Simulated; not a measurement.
YbNi2:

```xyz
6
Lattice="0.0000 3.5495 3.5495 3.5495 0.0000 3.5495 3.5495 3.5495 0.0000" Properties=species:S:1:pos:R:3 pbc="T T T"
Yb    5.3243    5.3243    5.3243
Yb    3.5495    3.5495    3.5495
Ni    2.6621    0.8874    2.6621
Ni    2.6621    2.6621    0.8874
Ni    0.8874    2.6621    2.6621
Ni    0.8874    0.8874    0.8874
```

Base run:

```yaml
Program: an electronic-structure code
Functional: revPBE
Potentials_or_basis: built-in PAW
Cutoff: "420 eV (not typed: the program's choice for these potentials)"
k_mesh: 7 × 7 × 7
Occupations: fermi-dirac, width 0.05 eV
Spin: collinear spin, ferromagnetic start
Starting_moments: "[1.0, 1.0, 1.0, 1.0, 1.0, 1.0] μB"
```

Its results: band gap on the k mesh none (metal or under the smearing width); pressure 5.0 GPa; net moment 0.20 μB per cell.

**Question.** The run is repeated on the same cell with these changes: functional from revPBE to PBE; cutoff from 420 eV (not typed: the program's choice for these potentials) to 600 eV. What comes out?

**Answer.** Band gap on the k mesh none (metal or under the smearing width); pressure 2.0 GPa; net moment 0.00 μB per cell.

PBE binds more tightly than revPBE, so the same cell stands under less pressure.

Caveats: spin-orbit coupling is left out, which moves the levels of the heavy elements; without U or exact exchange the f levels are misplaced, which can close gaps and shift moments and volumes; the starting moments weren't kept; the PAW data sets come from PBE, with cores solved anew for the run's functional, which leaves a small shift of forces and pressure (some runs).

Wall-clock times with 6 atoms in the input: PBE single point, 62 s; revPBE band structure, 87 s. They ran on 2 threads of Arm Neoverse V1. Launch command: `dft run input.yaml --threads 2 --pin off --max-ram 5120MiB --backend cpu --events-out ev --progress --plain --runs-dir out`. This isn't a like-for-like benchmark. The hosts were shared, and the program was a development build.
